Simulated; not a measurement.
Structure: OsSi (P2_13) from a database of computed structures, at its r2SCAN minimum. The symmetry is P2_13 (No. 198, cubic); conventional cell a = 4.758 Å, 13.46 Å³ an atom. Around Si lie 7 Os at 2.37–2.77 Å; around Os lie 7 Si at 2.37–2.77 Å.

```yaml
crystal:
  lattice:
    - [4.75780, 0.00000, 0.00000]
    - [0.00000, 4.75780, 0.00000]
    - [0.00000, 0.00000, 4.75780]
  atoms:
    - { symbol: Si, position: [0.16445, 0.33555, 0.66445] }
    - { symbol: Si, position: [0.33555, 0.66445, 0.16445] }
    - { symbol: Si, position: [0.66445, 0.16445, 0.33555] }
    - { symbol: Si, position: [0.83555, 0.83555, 0.83555] }
    - { symbol: Os, position: [0.87640, 0.62360, 0.37640] }
    - { symbol: Os, position: [0.62360, 0.37640, 0.87640] }
    - { symbol: Os, position: [0.37640, 0.87640, 0.62360] }
    - { symbol: Os, position: [0.12360, 0.12360, 0.12360] }
```

The questions ask for values computed with an electronic-structure code on this geometry. No magnetic order and no zero-point or thermal motion.

Given (6×6×6 mesh): r2SCAN gives an indirect gap of 0.62 eV, from Γ–X (0.55 of the way from Γ) to k = (0, -0.083, 0.385); the least direct gap is 0.67 eV at Γ–X (0.67 of the way from Γ).

Problem. Estimate the gap with PBE+SOC on 6×6×6.

Solution. PBE+SOC gives an indirect gap of 0.23 eV, from Γ–X (0.55 of the way from Γ) to k = (0, -0.083, 0.385); the least direct gap is 0.28 eV at Γ–X (0.67 of the way from Γ). The gap differs by -0.39 eV from r2SCAN's.

Problem. How does the gap change from r2SCAN to HSE06 (4×4×4)?

Solution. With HSE06 the valence top lies at Γ–X (0.55 of the way from Γ) and the conduction bottom at k = (0, -0.083, 0.385), 1.15 eV higher; the smallest vertical gap, at Γ–X (0.67 of the way from Γ), is 1.20 eV. The gap differs by +0.53 eV from r2SCAN's.

Problem. What does DDH-PBE0 give for the gap (4×4×4 mesh)?

Solution. The DDH-PBE0 gap is indirect, 0.71 eV (Γ–X (0.55 of the way from Γ) to k = (0, -0.083, 0.385)), below the direct gap of 0.76 eV at Γ–X (0.67 of the way from Γ). The share of exact exchange is 0.042. The gap differs by +0.09 eV from r2SCAN's.

Problem. Estimate the gap with PBE0 on 4×4×4.

Solution. The PBE0 gap is indirect, 1.83 eV (Γ–X (0.55 of the way from Γ) to k = (0, -0.083, 0.385)), below the direct gap of 1.88 eV at Γ–X (0.67 of the way from Γ). The gap differs by +1.21 eV from r2SCAN's.

Problem. Order these levels by the gap that they give, smallest first.
A. HSE06
B. DDH-PBE0
C. LDA
D. r2SCAN
E. PBE0
F. r2SCAN0

Solution. C (0.47 eV), D (0.62 eV), B (0.71 eV), A (1.15 eV), E (1.83 eV), F (1.92 eV).

Only the levels marked +SOC include spin-orbit coupling.

Where an edge lies off the special points, it is a point of the mesh or the k point where a search put PBE's edge or least direct gap, reused for the other functionals, whose own edges may lie a little apart.

Coordinates of k points refer to the reciprocal vectors of the primitive cell of the runs.

The meshes of the hybrids are coarse, so their gaps aren't converged to the digits shown.

PBE's own run along the path (0.52 eV) came before the search for the edges and missed one, so it isn't listed.

Timing: 11 timed runs behind this (inputs of 8 atoms) needed 5.5 to 85 s of wall time each (median 35 s), on 2 threads of AMD EPYC 7R13 (Zen 3), plus one NVIDIA H100 GPU for 5 of the runs. Of these: LDA single point, 5.5 s on 2 threads; PBE band structure, 10 s on 2 threads; PBE relaxation, 18 s on 2 threads; r2SCAN relaxation, 38 s on 2 threads; PBE0 single point, 69 s on one NVIDIA H100 GPU, with 2 threads; HSE06 single point, 85 s on one NVIDIA H100 GPU, with 2 threads. Each time covers all that its run computed. The hosts were shared, so the times are rough. The program was a development build.
